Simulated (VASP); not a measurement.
# GaN (Cm) in VASP: notebook

The runs below take GaN through single point, with PBE.

Program: VASP 6.6.1. These are calculated values, not measurements. Logs are shortened: lines on timing, memory, paths and dates and some standing lists are left out, and cuts for length are marked.

## (1) The cell of the first run

It takes space group Cm (No. 8, monoclinic). Conventional cell: a = 5.520 Å, b = 3.187 Å, c = 3.187 Å, α = 90.00°, β = 125.26°, γ = 90.00°. Ga (site symmetry m) is surrounded by 4 N at 1.92 to 1.98 Å. Around N (site symmetry m) lie 4 Ga at 1.92 to 1.98 Å.

The cell is a database's computed one.

## (2) Single point, PBE (all N atoms moved +0.037 Å, as atom 2 along Cartesian [1 1 0])

The input, INCAR:

```
PREC = Accurate
ENCUT = 520
EDIFF = 1E-7
ISMEAR = 0
SIGMA = 0.05
LREAL = False
LASPH = True
NELM = 100
ALGO = Normal
ISIF = 2
LWAVE = False
LCHARG = False
GGA = PE
NBANDS = 16
```

The input, KPOINTS:

```
regular mesh
0
Gamma
  10 10 10
```

The input, POSCAR:

```
GaN
1.0
    0.0000000000      2.2535006075      2.2535006075
    2.2535006075      0.0000000000      2.2535006075
    2.2535006075      2.2535006075      0.0000000000
Ga N
1 1
Direct
    0.0000000000      0.0000000000      0.0000000000
    0.7500000000      0.7500000000      0.7617668059
```

Potentials or basis: VASP PAW PBE potentials, release 64 (Ga_d, N).

Command:

```console
$ cat potpaw_PBE.64/Ga_d/POTCAR potpaw_PBE.64/N/POTCAR > POTCAR
$ mpirun -np 1 vasp_std > vasp.out
```

OUTCAR:

```text
PREC = Accurate
   ENCUT = 520
   EDIFF = 1E-7
   ISMEAR = 0
   LREAL = False
   LASPH = True
   NELM = 100
   ISIF = 2
   GGA = PE

 ion  position               nearest neighbor table
   1  0.000  0.000  0.000-   2 1.92   2 1.95   2 1.95   2 1.98
   2  0.750  0.750  0.762-   1 1.92   1 1.95   1 1.95   1 1.98

  LATTYP: Found a face centered cubic cell.
 ALAT       =     4.5070012150

  Lattice vectors:

 A1 = (   0.0000000000,   2.2535006075,   2.2535006075)
 A2 = (   2.2535006075,   0.0000000000,   2.2535006075)
 A3 = (   2.2535006075,   2.2535006075,   0.0000000000)

Analysis of symmetry for initial positions (statically):
=====================================================================
 Subroutine PRICEL returns:
 Original cell was already a primitive cell.

 Routine SETGRP: Setting up the symmetry group for a
 face centered cubic supercell.

 Subroutine GETGRP returns: Found  2 space group operations
 (whereof  2 operations were pure point group operations)
 out of a pool of 48 trial point group operations.

The static configuration has the point symmetry C_1h.

Analysis of symmetry for dynamics (positions and initial velocities):
=====================================================================
 Subroutine PRICEL returns:
 Original cell was already a primitive cell.

 Routine SETGRP: Setting up the symmetry group for a
 face centered cubic supercell.

 Subroutine GETGRP returns: Found  2 space group operations
 (whereof  2 operations were pure point group operations)
 out of a pool of 48 trial point group operations.

The dynamic configuration has the point symmetry C_1h.

 Subroutine INISYM returns: Found  2 space group operations
 (whereof  2 operations are pure point group operations),
 and found     1 'primitive' translations

----------------------------------------------------------------------------------------

                                     Primitive cell

  volume of cell :      22.8877

  direct lattice vectors                    reciprocal lattice vectors
     0.000000000  2.253500607  2.253500607    -0.221877020  0.221877020  0.221877020
     2.253500607  0.000000000  2.253500607     0.221877020 -0.221877020  0.221877020
     2.253500607  2.253500607  0.000000000     0.221877020  0.221877020 -0.221877020

  length of vectors
     3.186931122  3.186931122  3.186931122     0.384302272  0.384302272  0.384302272

  position of ions in fractional coordinates (direct lattice)
     0.000000000  0.000000000  0.000000000
     0.750000000  0.750000000  0.761766806

  ion indices of the primitive-cell ions
   primitive index   ion index
                 1           1
                 2           2

----------------------------------------------------------------------------------------

 KPOINTS: regular mesh

Automatic generation of k-mesh.
 Grid dimensions read from file:
 generate k-points for:   10   10   10

 Generating k-lattice:

  Cartesian coordinates                     Fractional coordinates (reciprocal lattice)
    -0.022187702  0.022187702  0.022187702     0.100000000  0.000000000  0.000000000
     0.022187702 -0.022187702  0.022187702     0.000000000  0.100000000  0.000000000
     0.022187702  0.022187702 -0.022187702     0.000000000  0.000000000  0.100000000

  Length of vectors
     0.038430227  0.038430227  0.038430227

  Shift w.r.t. Gamma in fractional coordinates (k-lattice)
     0.000000000  0.000000000  0.000000000

 Subroutine IBZKPT returns following result:
 ===========================================

 Found    282 irreducible k-points:

 Following reciprocal coordinates:
            Coordinates               Weight
  0.000000  0.000000  0.000000      1.000000
  0.100000  0.000000  0.000000      4.000000
  0.000000  0.000000  0.100000      2.000000
  0.100000  0.100000  0.100000      2.000000
  0.200000  0.000000  0.000000      4.000000
  0.000000  0.000000  0.200000      2.000000
[... 16 lines left out ...]
  0.200000  0.100000  0.200000      4.000000
  0.100000 -0.100000 -0.100000      4.000000
 [... further k-points ...]
   k-points           NKPTS =    282   k-points in BZ     NKDIM =    282   number of bands    NBANDS=     16
   number of dos      NEDOS =    301   number of ions     NIONS =      2
   total plane-waves  NPLWV =  13824
   dimension x,y,z NGX =    24 NGY =   24 NGZ =   24
   dimension x,y,z NGXF=    48 NGYF=   48 NGZF=   48
   ions per type =               1   1
   NGX,Y,Z   is equivalent  to a cutoff of  12.52, 12.52, 12.52 a.u.
   NGXF,Y,Z  is equivalent  to a cutoff of  25.04, 25.04, 25.04 a.u.
 SYSTEM =  unknown system
   PREC   = accura    normal or accurate (medium, high low for compatibility)
   ISTART =      0    job   : 0-new  1-cont  2-samecut
   ICHARG =      2    charge: 1-file 2-atom 10-const
   ISPIN  =      1    spin polarized calculation?
   LNONCOLLINEAR =      F non collinear calculations
   LSORBIT =      F    spin-orbit coupling
   LASPH  =      T    aspherical Exc in radial PAW
   ENCUT  =  520.0 eV  38.22 Ry    6.18 a.u.   5.93  5.93  5.93*2*pi/ulx,y,z
   NELM   =    100;   NELMIN=  2; NELMDL= -5     # of ELM steps
   EDIFF  = 0.1E-06   stopping-criterion for ELM
   LREAL  =      F    real-space projection
   EDIFFG = 0.1E-05   stopping-criterion for IOM
   NSW    =      0    number of steps for IOM
   IBRION =     -1    ionic relax: 0-MD 1-quasi-New 2-CG
   NFREE  =      0    steps in history (QN), initial steepest desc. (CG)
   ISIF   =      2    stress and relaxation
   ISYM   =      2    0-nonsym 1-usesym 2-fastsym
   POTIM  = 0.5000    time-step for ionic-motion
   TEBEG  =    0.0;   TEEND  =   0.0 temperature during run
   PSTRESS=    0.0 pullay stress
   NELECT =      18.0000    total number of electrons
   NUPDOWN=      -1.0000    fix difference up-down
   EMIN   =  10.00;   EMAX   =-10.00  energy-range for DOS
   EFERMI =   0.00;   METHOD = LEGACY
   ISMEAR =     0;   SIGMA  =   0.05  broadening in eV -4-tet -1-fermi 0-gaus
   EFERMI_NEDOS =   21; number of points for ismear=-14 and -15
   IALGO  =     38    algorithm
   IMIX   =      4    mixing-type and parameters
     AMIX     =   0.40;   BMIX     =  1.00
     AMIX_MAG =   1.60;   BMIX_MAG =  1.00
  volume/ion in A,a.u.               =      11.44        77.23
  Fermi-wavevector in a.u.,A,eV,Ry     =   1.511117  2.855596 31.068543  2.283473
  Thomas-Fermi vector in A             =   2.621216
   LORBIT       =      0    0 simple, 1 ext, 2 COOP (PROOUT), +10 PAW based schemes
   GGA     = PE    functional components
   LHFCALC =     F    Hartree Fock is set to
   AEXX    =    0.0000 exact exchange contribution
   IVDW    =     0    specifies the selected vdW correction
   LEPSILON=     F    determine dielectric tensor
   LRPA    =     F    only Hartree local field effects (RPA)
 non-spin polarized calculation
 Gauss-broadening in eV      SIGMA  =   0.05
  energy-cutoff  :      520.00
  volume of cell :       22.89
 maximum number of plane-waves:       636
   NGX = 11   NGY = 11   NGZ = 11

 number of electron      18.0000003 magnetization

 Free energy of the ion-electron system (eV)
  ---------------------------------------------------
  ext. energy  EPLUGINS =         0.00000000
  ---------------------------------------------------
  free energy    TOTEN  =       -12.13458605 eV

  energy without entropy =      -12.13458605  energy(sigma->0) =      -12.13458605

 E-fermi :   5.6172     XC(G=0): -11.6668

 val. band max:        5.3516428702   @ k =   0.0000   0.0000   0.0000
 cond. band min:       7.0060567285   @ k =   0.0000   0.0000   0.0000
 fundamental gap:      1.6544138583
 Fermi energy:         5.6172271260

 k-point     1 :       0.0000    0.0000    0.0000
  band No.  band energies     occupation
      1     -10.6574      2.00000
      2      -8.1731      2.00000
      3      -8.1623      2.00000
      4      -8.1497      2.00000
      5      -7.8435      2.00000
      6      -7.8431      2.00000
[... 8 lines left out ...]
     15      24.0494      0.00000
     16      24.1374      0.00000

 k-point     2 :       0.1000    0.0000    0.0000
  band No.  band energies     occupation
      1     -10.5474      2.00000
      2      -8.1595      2.00000
      3      -8.1431      2.00000
      4      -8.1164      2.00000
      5      -7.8449      2.00000
      6      -7.8443      2.00000
[... 8 lines left out ...]
     15      22.8387      0.00000
     16      22.8828      0.00000

 k-point     3 :       0.0000    0.0000    0.1000
  band No.  band energies     occupation
      1     -10.5495      2.00000
      2      -8.1606      2.00000
      3      -8.1495      2.00000
      4      -8.1087      2.00000
      5      -7.8449      2.00000
      6      -7.8442      2.00000
[... 8 lines left out ...]
     15      22.8620      0.00000
     16      22.8936      0.00000

 k-point     4 :       0.1000    0.1000    0.1000
  band No.  band energies     occupation
      1     -10.5454      2.00000
      2      -8.1478      2.00000
      3      -8.1448      2.00000
      4      -8.1265      2.00000
      5      -7.8447      2.00000
      6      -7.8445      2.00000
[... 8 lines left out ...]
     15      22.8091      0.00000
     16      22.8689      0.00000

 k-point     5 :       0.2000    0.0000    0.0000
  band No.  band energies     occupation
      1     -10.2705      2.00000
      2      -8.1259      2.00000
      3      -8.1116      2.00000
      4      -7.9552      2.00000
      5      -7.8438      2.00000
      6      -7.8428      2.00000
[... 8 lines left out ...]
     15      22.0452      0.00000
     16      22.0966      0.00000

 k-point     6 :       0.0000    0.0000    0.2000
  band No.  band energies     occupation
      1     -10.2781      2.00000
      2      -8.1296      2.00000
      3      -8.1201      2.00000
      4      -7.9429      2.00000
      5      -7.8440      2.00000
      6      -7.8430      2.00000
[... 8 lines left out ...]
     15      22.1167      0.00000
     16      22.1437      0.00000

 k-point     7 :       0.2000    0.2000    0.2000
  band No.  band energies     occupation
      1     -10.2630      2.00000
      2      -8.1141      2.00000
      3      -8.1079      2.00000
      4      -7.9711      2.00000
      5      -7.8432      2.00000
      6      -7.8431      2.00000
[... 8 lines left out ...]
     15      21.9915      0.00000
     16      22.0245      0.00000

 k-point     8 :       0.3000    0.0000    0.0000
  band No.  band energies     occupation
      1      -9.9762      2.00000
      2      -8.0952      2.00000
      3      -8.0855      2.00000
      4      -7.8308      2.00000
      5      -7.8291      2.00000
      6      -7.5597      2.00000
[... 8 lines left out ...]
     15      22.4833      0.00000
     16      22.6225      0.00000

 k-point     9 :       0.0000    0.0000    0.3000
  band No.  band energies     occupation
      1      -9.9898      2.00000
      2      -8.1009      2.00000
      3      -8.0941      2.00000
      4      -7.8315      2.00000
      5      -7.8304      2.00000
      6      -7.5477      2.00000
[... 8 lines left out ...]
     15      22.5955      0.00000
     16      22.6698      0.00000
[... 172 lines left out ...]
 k-point    19 :       0.2000    0.1000    0.0000
  band No.  band energies     occupation
      1     -10.2912      2.00000
      2      -8.1200      2.00000
      3      -8.1052      2.00000
      4      -8.0085      2.00000
      5      -7.8503      2.00000
      6      -7.8288      2.00000
[... 8 lines left out ...]
     15      23.8978      0.00000
     16      24.0137      0.00000

 k-point    20 :       0.0000    0.2000    0.1000
  band No.  band energies     occupation
      1     -10.2901      2.00000
      2      -8.1136      2.00000
      3      -8.1038      2.00000
      4      -8.0147      2.00000
      5      -7.8519      2.00000
      6      -7.8283      2.00000
[... 8 lines left out ...]
     15      23.8695      0.00000
     16      23.9978      0.00000

 k-point    21 :       0.1000    0.0000    0.2000
  band No.  band energies     occupation
      1     -10.2953      2.00000
      2      -8.1208      2.00000
      3      -8.1117      2.00000
      4      -8.0019      2.00000
      5      -7.8495      2.00000
      6      -7.8287      2.00000
[... 8 lines left out ...]
     15      23.8637      0.00000
     16      24.0711      0.00000

 k-point    22 :       0.1000    0.1000   -0.1000
  band No.  band energies     occupation
      1     -10.2963      2.00000
      2      -8.1333      2.00000
      3      -8.1058      2.00000
      4      -7.9970      2.00000
      5      -7.8480      2.00000
      6      -7.8293      2.00000
[... 8 lines left out ...]
     15      23.8907      0.00000
     16      24.0858      0.00000

 k-point    23 :       0.2000    0.1000    0.2000
  band No.  band energies     occupation
      1     -10.2878      2.00000
      2      -8.1151      2.00000
      3      -8.0970      2.00000
      4      -8.0208      2.00000
      5      -7.8514      2.00000
      6      -7.8283      2.00000
[... 8 lines left out ...]
     15      23.9338      0.00000
     16      23.9557      0.00000

 k-point    24 :       0.1000   -0.1000   -0.1000
  band No.  band energies     occupation
      1     -10.2930      2.00000
      2      -8.1310      2.00000
      3      -8.0983      2.00000
      4      -8.0058      2.00000
      5      -7.8490      2.00000
      6      -7.8288      2.00000
[... 8 lines left out ...]
     15      23.9257      0.00000
     16      24.0282      0.00000

 [... further k-points ...]

------------------------ aborting loop because EDIFF is reached ----------------------------------------

  FORCE on cell =-STRESS in cart. coord.  units (eV):
  Direction    XX          YY          ZZ          XY          YZ          ZX
  --------------------------------------------------------------------------------------
  -------------------------------------------------------------------------------------
  Total        0.7384910      0.7384910      0.7520641      0.0263157      0.2254171      0.2254173
  in kB       51.6955004     51.6955004     52.6456365      1.8421405     15.7795413     15.7795593
  external PRESSURE =      52.0122124 kB  Pullay stress =       0.0000000 kB

 VOLUME and BASIS-vectors are now :
 -----------------------------------------------------------------------------
  energy-cutoff  :      520.00
  volume of cell :       22.89
      direct lattice vectors                 reciprocal lattice vectors
     0.000000000  2.253500607  2.253500607    -0.221877020  0.221877020  0.221877020
     2.253500607  0.000000000  2.253500607     0.221877020 -0.221877020  0.221877020
     2.253500607  2.253500607  0.000000000     0.221877020  0.221877020 -0.221877020

 POSITION                                       TOTAL-FORCE (eV/Angst)
 -----------------------------------------------------------------------------------
      0.00000      0.00000      0.00000         0.325465      0.325465      0.037721
      3.40677      3.40677      3.38025        -0.325465     -0.325465     -0.037721
 -----------------------------------------------------------------------------------
    total drift:                               -0.000026     -0.000026     -0.000019

  FREE ENERGIE OF THE ION-ELECTRON SYSTEM (eV)
  ---------------------------------------------------
  free  energy   TOTEN  =       -12.1345860527 eV

  energy  without entropy=      -12.1345860527  energy(sigma->0) =      -12.13458605
```

It took 34 s on 1 thread of Intel Xeon 6975P-C (Granite Rapids), shared host; peak memory 0.21 GiB.

What came out:

```yaml
Free_energy: -12.1346 eV
Pressure: 5.2 GPa
Largest_force: 0.462 eV/Å
Band_gap_on_the_k_mesh: 1.65 eV, direct
```

Forces on the atoms (eV/Å):
```
Ga   0.325  0.325  0.038
N   -0.325 -0.325 -0.038
```

## (3) Single point, PBE (all N atoms moved +0.113 Å, as atom 2 along Cartesian [1 1 0])

The input, INCAR:

```
SYSTEM = GaN
ALGO = Fast
EDIFF = 1E-7
ENCUT = 520
GGA = PE
ISIF = 2
ISMEAR = 0
LASPH = .TRUE.
LCHARG = .TRUE.
LELF = .TRUE.
LREAL = .FALSE.
LVHAR = .TRUE.
LWAVE = .FALSE.
NBANDS = 16
NELM = 100
PREC = Accurate
SIGMA = 0.05
```

The input, KPOINTS:

```
k-points
0
G
  10 10 10
  0 0 0
```

POSCAR: that of step 2 with these lines changed.

```diff
@@ -9,2 +9,2 @@
     0.0000000000      0.0000000000      0.0000000000
-    0.7500000000      0.7500000000      0.7617668059
+    0.7500000000      0.7500000000      0.7853004178
```

Potentials or basis: VASP PAW PBE potentials, release 64 (Ga_d, N).

Command:

```console
$ cat potpaw_PBE.64/Ga_d/POTCAR potpaw_PBE.64/N/POTCAR > POTCAR
$ mpirun -np 1 vasp_std > vasp.out
```

OUTCAR:

```text
SYSTEM = GaN
   EDIFF = 1E-7
   ENCUT = 520
   GGA = PE
   ISIF = 2
   ISMEAR = 0
   LASPH = .TRUE.
   LREAL = .FALSE.
   NELM = 100
   PREC = Accurate

 ion  position               nearest neighbor table
   1  0.000  0.000  0.000-   2 1.86   2 1.95   2 1.95   2 2.04
   2  0.750  0.750  0.785-   1 1.86   1 1.95   1 1.95   1 2.04

  LATTYP: Found a face centered cubic cell.
 ALAT       =     4.5070012150

  Lattice vectors:

 A1 = (   0.0000000000,   2.2535006075,   2.2535006075)
[... 643 lines left out ...]

------------------------ aborting loop because EDIFF is reached ----------------------------------------

  FORCE on cell =-STRESS in cart. coord.  units (eV):
  Direction    XX          YY          ZZ          XY          YZ          ZX
  --------------------------------------------------------------------------------------
  -------------------------------------------------------------------------------------
  Total        0.8595158      0.8595158      0.9869290      0.2343721      0.6952363      0.6952365
  in kB       60.1674217     60.1674217     69.0865443     16.4064032     48.6676080     48.6676179
  external PRESSURE =      63.1404626 kB  Pullay stress =       0.0000000 kB

 VOLUME and BASIS-vectors are now :
 -----------------------------------------------------------------------------
  energy-cutoff  :      520.00
  volume of cell :       22.89
      direct lattice vectors                 reciprocal lattice vectors
     0.000000000  2.253500607  2.253500607    -0.221877020  0.221877020  0.221877020
     2.253500607  0.000000000  2.253500607     0.221877020 -0.221877020  0.221877020
     2.253500607  2.253500607  0.000000000     0.221877020  0.221877020 -0.221877020

 POSITION                                       TOTAL-FORCE (eV/Angst)
 -----------------------------------------------------------------------------------
      0.00000      0.00000      0.00000         0.994720      0.994720      0.341713
      3.45980      3.45980      3.38025        -0.994720     -0.994720     -0.341713
 -----------------------------------------------------------------------------------
    total drift:                                0.000170      0.000170     -0.000030

  FREE ENERGIE OF THE ION-ELECTRON SYSTEM (eV)
  ---------------------------------------------------
  free  energy   TOTEN  =       -12.0649024731 eV

  energy  without entropy=      -12.0649024731  energy(sigma->0) =      -12.06490247
```

stdout:

```text
POSCAR found type information on POSCAR GaN
 POSCAR found :  2 types and       2 ions
 scaLAPACK will be used
 LDA part: xc-table for (Slater+PW92), standard interpolation
 POSCAR, INCAR and KPOINTS ok, starting setup
 FFT: planning ... GRIDC
 FFT: planning ... GRID_SOFT
 FFT: planning ... GRID
 WAVECAR not read
 entering main loop
```

It took 42 s on 1 thread of Intel Xeon 6975P-C (Granite Rapids), shared host; peak memory 0.21 GiB.

Results:

- Free energy: -12.0649 eV
- Pressure: 6.3 GPa
- Largest force: 1.448 eV/Å
- Band gap on the k mesh: 1.54 eV, direct

Forces on the atoms (eV/Å):
```
Ga   0.995  0.995  0.342
N   -0.995 -0.995 -0.342
```

Stress tensor (GPa, compression positive):
```
6.02 1.64 4.87
1.64 6.02 4.87
4.87 4.87 6.91
```

Caveat: forces of over 1 eV/Å show positions far from the minimum, so gaps and moduli don't describe the material at rest.

(Continued in part 2 of 2.)
